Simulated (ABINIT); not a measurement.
# CaZn2Sb2 (P-3m1) in ABINIT: settings compared, part 2 of 2

ABINIT 10.8.3 (patched build).

**3. Positron lifetime, LDA**

Input file run.abi:

```
# Datasets
ndtset 2

# Pseudopotentials
pp_dirpath "./"
pseudos "Sb.LDA_PW-JTH.xml, Zn.LDA_PW-JTH.xml, Ca.LDA_PW-JTH.xml"

# Structure
acell 3*1.0 Angstrom
rprim
     4.4410000000     0.0000000000     0.0000000000
    -2.2205000000     3.8460188182     0.0000000000
     0.0000000000     0.0000000000     7.4640000000
ntypat 3
znucl 51 30 20
natom 5
typat 1 1 2 2 3
xred
            2/3            1/3   0.7429000000
            1/3            2/3   0.2571000000
            2/3            1/3   0.3693000000
            1/3            2/3   0.6307000000
            0.0            0.0            0.0

# Plane-wave basis
ecut 16.0
pawecutdg 32.0

# Exchange and correlation
ixc 7

# SCF cycle
nstep 80

# Output
iomode 3
prteig 0
prtebands 0
prtwf 0

# Dataset 1: electrons
kptopt1 1
ngkpt1 5 5 3
nshiftk1 1
shiftk1 0.0 0.0 0.0
nband1 39
occopt1 6
tsmear1 0.136 eV
tolvrs1 1.0e-10
prtden1 1

# Dataset 2: positron in the electrons' density
positron2 1
ixcpositron2 11
getden2 1
kptopt2 0
nkpt2 1
kpt2 0.0 0.0 0.0
nband2 1
occopt2 2
occ2 1.0
posocc2 1.0
toldfe2 1.0e-7
nline2 10
nnsclo2 2
optforces2 0
optstress2 0
prtden2 0
```

Potentials or basis: JTH PAW LDA v2.0.

Command:

```
abinit run.abi > log 2>&1
```

run.abo:

```text
.Version 10.8.3 of ABINIT
 DATASET    1 : space group P-3 m 1 (#164); Bravais hP (primitive hexag.)
================================================================================
 Values of the parameters that define the memory need for DATASET  1.
     intxc =       0    ionmov =       0      iscf =      17    lmnmax =      18
     lnmax =       6     mgfft =      54  mpssoang =       3    mqgrid =    3592
     natom =       5  nloc_mem =       2    nspden =       1   nspinor =       1
    nsppol =       1      nsym =      12    n1xccc =       1    ntypat =       3
    occopt =       6   xclevel =       1
       mpw =        2651          nfft =       55296          nkpt =          12
 PAW method is used; the additional fine FFT grid is defined by:
   mgfftf=        72    nfftf =    145800
================================================================================
================================================================================

 DATASET    2 : space group P-3 m 1 (#164); Bravais hP (primitive hexag.)
================================================================================
 Values of the parameters that define the memory need for DATASET  2.
     intxc =       0    ionmov =       0      iscf =      17    lmnmax =      18
     lnmax =       6     mgfft =      54  mpssoang =       3    mqgrid =    3592
     natom =       5  nloc_mem =       2    nspden =       1   nspinor =       1
    nsppol =       1      nsym =      12    n1xccc =       1    ntypat =       3
    occopt =       2   xclevel =       1
       mpw =        1318          nfft =       55296          nkpt =           1
 PAW method is used; the additional fine FFT grid is defined by:
   mgfftf=        72    nfftf =    145800
================================================================================
================================================================================

--------------------------------------------------------------------------------
------------- Echo of variables that govern the present computation ------------
--------------------------------------------------------------------------------
 -outvars: echo values of preprocessed input variables --------
            acell      1.8897261259E+00  1.8897261259E+00  1.8897261259E+00 Bohr
              amu      1.21753000E+02  6.53900000E+01  4.00780000E+01
             ecut      1.60000000E+01 Hartree
           getden1          0
           getden2          1
              ixc           7
      ixcpositron1          1
      ixcpositron2         11
           jdtset        1    2
           kptopt1          1
           kptopt2          0
         kptrlatt        5    0    0      0    5    0      0    0    3
          kptrlen1     4.19613686E+01
          kptrlen2     3.00000000E+01
            natom           5
            nband1         39
            nband2          1
           ndtset           2
            ngfft          32      32      54
          ngfftdg          45      45      72
             nkpt1         12
             nkpt2          1
            nline1          4
            nline2         10
           nnsclo1          0
           nnsclo2          2
            nstep          80
             nsym          12
           ntypat           3
           occopt1          6
           occopt2          2
        optforces1          2
        optforces2          0
        optstress1          1
        optstress2          0
        pawecutdg      3.20000000E+01 Hartree
         positron1          0
         positron2          1
           prtden1          1
           prtden2          0
        prtebands           0
           prteig           0
            prtwf           0
[... 411 lines left out ...]
 Annihilation rate with IPM for core elec. (ns-1) =  4.30321437E+00

 Annihilation rate core/valence decomposition:
   Core    contribution to ann.rate          (ns-1) =  1.60852758E-01
   Valence contribution to ann.rate          (ns-1) =  4.16553720E+00
   Core    contribution to ann.rate with IPM (ns-1) =  1.25646118E-01
   Valence contribution to ann.rate with IPM (ns-1) =  4.17756825E+00

 Annihilation rate PAW decomposition:
   Plane-wave contribution to ann.rate          (ns-1) =  4.13535076E+00
   Plane-wave valence contribution to ann.rate  (ns-1) =  4.11443622E+00
   On-site core contribution to ann.rate        (ns-1) =  1.39938223E-01
   On-site valence contribution to ann.rate     (ns-1) =  5.11009733E-02
   Plane-wave contribution to ann.rate with IPM (ns-1) =  4.12779739E+00
   Plane-wave core contrb. to ann.rate with IPM (ns-1) =  7.05419140E-03

      (*) IPM=Independent particle Model

================================================================================

 ----iterations are completed or convergence reached----

 Mean square residual over all n,k,spin=   26.833E-09; max=  26.833E-09
 reduced coordinates (array xred) for    5 atoms
       0.666666666667      0.333333333333      0.742900000000
       0.333333333333      0.666666666667      0.257100000000
       0.666666666667      0.333333333333      0.369300000000
       0.333333333333      0.666666666667      0.630700000000
       0.000000000000      0.000000000000      0.000000000000
 rms dE/dt=  0.0000E+00; max dE/dt=  0.0000E+00; dE/dt below (all hartree)
    1       0.000000000000      0.000000000000      0.000000000000
    2       0.000000000000      0.000000000000      0.000000000000
    3       0.000000000000      0.000000000000      0.000000000000
    4       0.000000000000      0.000000000000      0.000000000000
    5       0.000000000000      0.000000000000      0.000000000000

 cartesian coordinates (angstrom) at end:
    1      2.22050000000000     1.28200627273333     5.54500560000000
    2     -0.00000000000000     2.56401254546667     1.91899440000000
    3      2.22050000000000     1.28200627273333     2.75645520000000
    4     -0.00000000000000     2.56401254546667     4.70754480000000
    5      0.00000000000000     0.00000000000000     0.00000000000000
 length scales=  1.889726125908  1.889726125908  1.889726125908 bohr
              =  1.000000000000  1.000000000000  1.000000000000 angstroms
 Fermi (or HOMO) energy (hartree) =  -0.46939   Average Vxc (hartree)=  -0.31504
 Eigenvalues (hartree) for nkpt=   1  k points:
 kpt#   1, nband=  1, wtk=  1.00000, kpt=  0.0000  0.0000  0.0000 (reduced coord)
  -0.46939

--- !EnergyTerms
iteration_state     : {dtset: 2, }
comment             : Components of total free energy in Hartree
kinetic             :  8.55054627541999E-02
local_psp           : -1.02742383977519E+00
PAW spherical_terms :  1.70508036563652E-02
positronic          : -9.24867573364610E-01
electronic          : -3.31784189578705E+02
electron_positron_interaction:  4.55248812426748E-01
total_energy        : -3.32253808339642E+02
total_energy_eV     : -9.04108671042815E+03
...

--- !EnergyTermsDC
iteration_state     : {dtset: 2, }
comment             : '"Double-counting" decomposition of free energy'
band_energy         : -4.69389660844003E-01
PAW spherical_terms :  0.00000000000000E+00
electron_positron_dc: -4.55248812426755E-01
positronic          : -9.24638473270749E-01
electronic          : -3.31784189578705E+02
electron_positron_interaction:  4.55248812426748E-01
total_energy_dc     : -3.32253579239549E+02
total_energy_dc_eV  : -9.04108047629701E+03
...

== END DATASET(S) ==============================================================
================================================================================

 -outvars: echo values of variables after computation  --------
            acell      1.8897261259E+00  1.8897261259E+00  1.8897261259E+00 Bohr
           etotal1    -3.3178418958E+02
           etotal2    -3.3225357924E+02
            fcart1    -3.2084811713E-30 -1.8524174679E-30 -3.8309527185E-03
                      -1.9250887028E-29 -1.1114504808E-29  3.8309527185E-03
                       2.8876330542E-29  5.3720106570E-29 -1.7422184177E-04
                      -3.2084811713E-30 -3.8900766827E-29  1.7422184177E-04
                      -3.2084811713E-30 -1.8524174679E-30 -0.0000000000E+00
            fcart2     9.9999999999E+99  9.9999999999E+99  9.9999999999E+99
                       9.9999999999E+99  9.9999999999E+99  9.9999999999E+99
                       9.9999999999E+99  9.9999999999E+99  9.9999999999E+99
                       9.9999999999E+99  9.9999999999E+99  9.9999999999E+99
                       9.9999999999E+99  9.9999999999E+99  9.9999999999E+99
            rprim      4.4410000000E+00  0.0000000000E+00  0.0000000000E+00
                      -2.2205000000E+00  3.8460188182E+00  0.0000000000E+00
                       0.0000000000E+00  0.0000000000E+00  7.4640000000E+00
           strten1     1.1262950376E-04  1.1262950379E-04  1.5658410666E-04
                       0.0000000000E+00  0.0000000000E+00  0.0000000000E+00
           strten2     9.9999999999E+99  9.9999999999E+99  9.9999999999E+99
                       9.9999999999E+99  9.9999999999E+99  9.9999999999E+99
           xangst      2.2205000000E+00  1.2820062727E+00  5.5450056000E+00
                      -1.5364177756E-17  2.5640125455E+00  1.9189944000E+00
                       2.2205000000E+00  1.2820062727E+00  2.7564552000E+00
                      -1.5364177756E-17  2.5640125455E+00  4.7075448000E+00
                       0.0000000000E+00  0.0000000000E+00  0.0000000000E+00
             xred      6.6666666667E-01  3.3333333333E-01  7.4290000000E-01
                       3.3333333333E-01  6.6666666667E-01  2.5710000000E-01
                       6.6666666667E-01  3.3333333333E-01  3.6930000000E-01
                       3.3333333333E-01  6.6666666667E-01  6.3070000000E-01
                       0.0000000000E+00  0.0000000000E+00  0.0000000000E+00
 Calculation completed.
```

Run time: 90 s. Hardware: 1 thread of Arm Neoverse V1, shared host; peak memory 0.13 GiB.

What came out:

| Property | Result |
| --- | --- |
| Free energy | -9028.3077 eV |
| Largest force | 0.197 eV/Å |
| Band gap on the k mesh | none (metal or under the smearing width) |
| Positron lifetime, core in the independent-particle model | 232 ps |
| Positron lifetime | 231 ps |

Forces in eV/Å, atoms in the order of the input:
```
Sb   0.000  0.000 -0.197
Sb   0.000  0.000  0.197
Zn   0.000  0.000 -0.009
Zn   0.000  0.000  0.009
Ca   0.000  0.000  0.000
```

Caveat: the PAW basis is incomplete for the positron.
